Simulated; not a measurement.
Ba3V2O8: field gradients at two levels of theory

Cell: a structure deposited in the COD, its atoms then relaxed with PBE in this cell.

Space group R-3m:H (No. 166); a = 5.7907, c = 21.3210 Å, γ = 120.00°.

```
site  Wyckoff  site symmetry       x       y       z
 Ba1       3a            -3m  0.0000  0.0000  0.0000
 Ba2       6c             3m  0.0000  0.0000  0.2053
   V       6c             3m  0.0000  0.0000  0.4071
  O6       6c             3m  0.0000  0.0000  0.3270
  O8      18h             .m  0.1619  0.8381  0.5657
```

One atom of each set is listed; the run and its k-mesh use a cell of 13 atoms with edges of 7.85, 7.85, 7.85 Å.

First run. All values are calculated (DFT, PBE, plane waves and PAW, scalar-relativistic, 420 eV cutoff, Γ-centred 4×4×4 k-points, Fermi–Dirac smearing 0.02 eV), not measured.

| site | V_zz (10²¹ V/m²) | η |
| --- | --- | --- |
| Ba1 | -20.1 | 0.00 |
| Ba2 | -10.38 | 0.00 |
| V | -0.86 | 0.00 |
| O6 | 0.60 | 0.00 |
| O8 | -1.76 | 0.16 |

Second run. The same atoms and settings, except that spin–orbit coupling is included (fully relativistic PAW files).

(1) What does the second run give?

Results:

(1) 

```
site    V_zz     η  change of V_zz
 Ba1   -20.1  0.00           -0.05
 Ba2  -10.42  0.00           -0.04
   V   -0.86  0.00            0.00
  O6    0.60  0.00            0.00
  O8   -1.76  0.16            0.00
```

The largest change of V_zz is on Ba1, by 0.05.

Of two timed runs behind this (inputs of 13 atoms), the shorter took 88 s of wall time and the longer 2 min, on one thread of Intel Xeon Platinum 8488C (Sapphire Rapids). Launch command: `dft run input.yaml --threads 1 --pin off --max-ram 2560MiB --backend cpu --events-out ev --progress --plain --runs-dir out`. The hosts were shared, so the times are rough. The program was a development build.
